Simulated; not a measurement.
MnPd: which magnetic state is lowest?

Computed with an electronic-structure code, DFT PBE, scalar-relativistic, plane waves, PAW.

```
Mn Pd
1.0
     3.11013    0.00000    0.00000
     0.00000    3.11013    0.00000
     0.00000    0.00000    3.11013
Mn Pd
1 1
Cartesian
  0.0000 0.0000 0.0000
  1.5551 1.5551 1.5551
```

* plane-wave cutoff: 420 eV
* Γ-centred k-mesh: 14×14×14
* occupation rule: Gaussian smearing, 0.1 eV
* list of starting moments (μB, in atom order): 4 1
* check for lower electronic states after the SCF: off

Each order was relaxed in cell and atoms. A propagation vector, in units of the reciprocal vectors, doubles the cell, which takes an equally dense mesh. Site moments are spin moments in atom-centred spheres that scale with the neighbour distance. The states are those that the runs reached from these starts; a lower one can exist.

```
                                                              start ends energy above lowest (meV/atom) site moments (μB) gap on mesh (eV) volume (Å³/atom)
                                                            no spin non-magnetic                             750      none over 0.05             metal             13.35
                                                      ferromagnetic ferromagnetic                            29.3  Mn +3.98, Pd +0.38             metal             15.24
antiferromagnetic, doubled cell, propagation vector (1/2, 1/2, 1/2) antiferromagnetic                            0.00  Mn +3.89, Mn -3.89             metal             15.01
```

Cost: 3 runs of about 3.3 core-minutes in all, on Arm Neoverse V2 (shared hosts).